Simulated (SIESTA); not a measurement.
Input of a SIESTA 5.4.2 run:

The input run.py:

```python
from ase import Atoms
from ase.calculators.siesta import Siesta
from ase.units import Ry, GPa

atoms = Atoms(
    ['Se', 'Be'],
    cell=[
        [0.0, 2.535, 2.535],
        [2.535, 0.0, 2.535],
        [2.535, 2.535, 0.0],
    ],
    scaled_positions=[
        [0.75, 0.75, 0.75],
        [0.0, 0.0, 0.0],
    ],
    pbc=True,
)

fdf = {
    'SCFMustConverge': False,
    'OccupationFunction': 'FD',
    'ElectronicTemperature': '0.05 eV',
    'MaxSCFIterations': '120',
    'SCF.Mixer.Method': 'Pulay',
    'SCF.Mixer.Weight': '0.25',
    'SCF.Mixer.History': '8',
    'SCF.DM.Tolerance': '5.0e-05',
    'SCF.H.Tolerance': '1.0e-03 eV',
    'WriteForces': 'true',
    'Charge.Mulliken': 'end',
    'BandLinesScale': 'ReciprocalLatticeVectors',
    'BandLines': ['  1    0.000000   0.000000   0.000000  \\Gamma', ' 12    0.500000   0.000000   0.500000  X', '  6    0.500000   0.250000   0.750000  W', '  4    0.375000   0.375000   0.750000  K', ' 13    0.000000   0.000000   0.000000  \\Gamma', ' 11    0.500000   0.500000   0.500000  L', '  8    0.625000   0.250000   0.625000  U', '  4    0.500000   0.250000   0.750000  W', '  9    0.500000   0.500000   0.500000  L', '  8    0.375000   0.375000   0.750000  K', '  1    0.625000   0.250000   0.625000  U', '  4    0.500000   0.000000   0.500000  X'],
    'PAO.PolarizationScheme': ['Be.2 non-perturbative'],
    'PAO.Basis': ['Se.1 4', 'n=4 0 2', '  5.129 0.000', 'n=4 1 2', '  6.695 0.000', 'n=3 2 2', '  2.662 0.000', 'n=4 2 1', '  6.695', 'Be.2 3', 'n=1 0 2', '  2.113 0.000', 'n=2 0 2', '  8.844 0.000', 'n=2 1 1', '  8.844'],
}
calc = Siesta(
    label="BeSe",
    command="siesta < PREFIX.fdf > PREFIX.out",
    pseudo_path="pseudos",
    pseudo_qualifier="",
    xc=('GGA', 'AM05'),
    basis_set="DZP",
    mesh_cutoff=800 * Ry,
    energy_shift=0.003 * Ry,
    kpts=[9, 9, 9],
    spin="non-polarized",
    fdf_arguments=fdf,
)
atoms.calc = calc

print(f"energy = {atoms.get_potential_energy():.6f} eV")
free = atoms.get_potential_energy(force_consistent=True)
print(f"free energy = {free:.6f} eV")
print("forces (eV/A):")
print(atoms.get_forces(apply_constraint=False).round(6))
print("stress (GPa, Voigt order, tension positive):", (atoms.get_stress() / GPa).round(4))
```

Potentials or basis: PseudoDojo 0.4 standard (PBEsol files), DZP (energy shift 0.003 Ry; two zetas on semicore shells).

Run with:

```sh
$ python run.py
```

(1) What does it give for the band gap on the k mesh?

(2) What does it give for the pressure?

(3) Predict the band gap along the path.

Answers

(1) 2.78 eV, indirect (least direct gap 5.03 eV).

(2) 3.8 GPa.

(3) 2.70 eV, indirect (least direct gap 4.99 eV).

Caveat: short orbitals over semicore shells can move pressures by several GPa; the potentials were made for another functional, which shifts forces and pressure; the basis of atomic orbitals isn't converged, which shifts pressures, moduli and gaps.

Run time: the AM05 band structure behind this (2 atoms in its input) took 27 s of wall time on one thread of Arm Neoverse V2. The host was shared, so the time is rough.
